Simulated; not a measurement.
# InTe: course of a relaxation

All numbers below come from DFT PBE, scalar-relativistic, plane waves, PAW. Settings: 420 eV cutoff, 12×12×12 k-mesh, Gaussian smearing of 0.10 eV, no spin polarisation.

What was changed: biaxial strain in the a-b plane, c and atoms relaxed: -6.0 %.

A cell with an odd number of electrons and no spin polarisation is a metal by construction and may be lower with spin.

Input:

```yaml
crystal:
  lattice:
    - [3.6501395783, 0.0, 0.0]
    - [0.0, 3.6501395783, 0.0]
    - [0.0, 0.0, 4.0229197905]
  atoms:
    - { symbol: In, position: [0.0, 0.0, 0.0] }
    - { symbol: Te, position: [0.5, 0.5, 0.5] }
basis:
  ecutwfc: 420
kpoints:
  mp_grid: { grid: [12, 12, 12] }
hamiltonian:
  xc: pbe
scf:
  occupations: { method: gaussian, width: 0.1 }
output:
  forces: true
  stress: true
  eigenvalues: true
relax:
  adjacent_minimum: "off"
  f_tol: 0.008
  max_steps: 40
  cell: { stress_tol: 0.05, fix: [a, b, gamma] }
```

F is the free energy. Steps run on the plane waves of an earlier cell, but the last one, and at times one on the way, on a freshly chosen basis, so a repeated geometry can differ a little in energy. The held parts of the cell keep their stress, so P needn't end at zero.

Steps:

```
step F − F(1) (eV) largest force component (eV/Å) V (Å³/atom) P (GPa)
   1         0.0000                           0.000       26.800     4.28
   2        -0.0079                           0.000       27.385     3.25
   3        -0.0082                           0.000       27.537     3.00
   4        -0.0082                           0.000       27.563     2.96
   5        -0.0086                           0.000       27.563     2.96
```

Relaxed structure:

```xyz
2
Lattice="3.6501 0.0000 0.0000 0.0000 3.6501 0.0000 0.0000 0.0000 4.1374" Properties=species:S:1:pos:R:3 pbc="T T T"
In    0.0000    0.0000    0.0000
Te    1.8251    1.8251    2.0687
```

The structure is tetragonal, space group P4/mmm (No. 123). Conventional cell: a = 3.650 Å, b = 3.650 Å, c = 4.137 Å, α = 90.00°, β = 90.00°, γ = 90.00°. Around In (site symmetry 4/mmm) lie 8 Te at 3.31 Å and 4 In at 3.65 Å. Te (site symmetry 4/mmm) is surrounded by 8 In at 3.31 Å and 4 Te at 3.65 Å.

The run converged. The run took about 60 core-seconds.